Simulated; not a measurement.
What moves the field gradients of YCl₃?

Cell of run 1: a COD entry.

Space group C2/m (No. 12); a = 6.9200, b = 11.9400, c = 6.4400 Å, β = 111.00°.

| site | Wyckoff | site symmetry | x | y | z |
| --- | --- | --- | --- | --- | --- |
| Y | 4g | 2 | 0.5000 | 0.6660 | 0.0000 |
| Cl3 | 4i | m | 0.2110 | 0.0000 | 0.2470 |
| Cl5 | 8j | 1 | 0.2290 | 0.1790 | 0.7600 |

One atom of each set is listed; the run and its k-mesh use a cell of 8 atoms with edges of 6.90, 6.90, 6.44 Å.

Relaxed positions (PBE, cell held):

Y (0.5000, 0.6663, 0.0000)
Cl3 (0.2149, 0.0000, 0.2478)
Cl5 (0.2385, 0.1808, 0.7580)

All runs are DFT with the program (plane waves and PAW, scalar-relativistic unless spin–orbit coupling is named, Γ-centred meshes, Fermi–Dirac smearing where given) in this cell.

Run 1: PBE, atoms as given; 420 eV, 6×6×6 k-points, smearing 0.01 eV.
Run 2: r2SCAN, atoms as given; 500 eV, 6×6×6 k-points, smearing 0.01 eV.
Run 3: PBE, atoms relaxed; 420 eV, 6×6×6 k-points, smearing 0.01 eV.
Run 4: r2SCAN, at the relaxed atoms; 500 eV, 6×6×6 k-points, smearing 0.01 eV.
Run 5: r2SCAN, atoms relaxed; 500 eV, 6×6×6 k-points, smearing 0.01 eV.

**Question.** What does each run give, and what moves the gradients most?

**Answer.** 

```csv
run,Y V_zz (η),Cl3 V_zz (η),Cl5 V_zz (η)
1,-4.14 (0.56),-4.65 (0.56),-3.74 (0.74)
2,-4.15 (0.55),-4.24 (0.63),-3.35 (0.83)
3,1.69 (0.23),-4.36 (0.51),-4.34 (0.53)
4,1.65 (0.24),-3.96 (0.58),-3.94 (0.60)
5,1.65 (0.16),-3.95 (0.59),-3.90 (0.61)
```

V_zz in 10²¹ V/m². Against run 1, the gradient tensors on these sites move by at most 0.41 in run 2 (Cl3), 4.20 in run 3 (Y), 4.21 in run 4 (Y), 4.10 in run 5 (Y). Taken one at a time, the positions of the atoms (as given or relaxed) move the tensors on these sites by up to 4.22 (largest principal value of the change, on Y), the functional (r2SCAN with its higher cutoff) by 0.41 (Cl3). On some sites the largest principal value moves to another axis from run to run, and the sign of V_zz can flip with it.

Without spin–orbit coupling (the program notes it for Y) the gradients can shift by some per cent, and by up to a factor of two, as the program warns. In runs 1, 2 the atoms aren't at the calculated equilibrium (largest force 0.43, 0.45 eV/Å).

Run times: 5 timed runs behind this (inputs of 8 atoms) took 40 s to 5.4 min of wall time each (median 96 s), on one thread of Arm Neoverse V2. Launch command: `dft run input.yaml --threads 1 --pin off --max-ram 3072MiB --backend cpu --events-out ev --progress --plain --runs-dir out`. The hosts were shared with other jobs. The program was a development build.
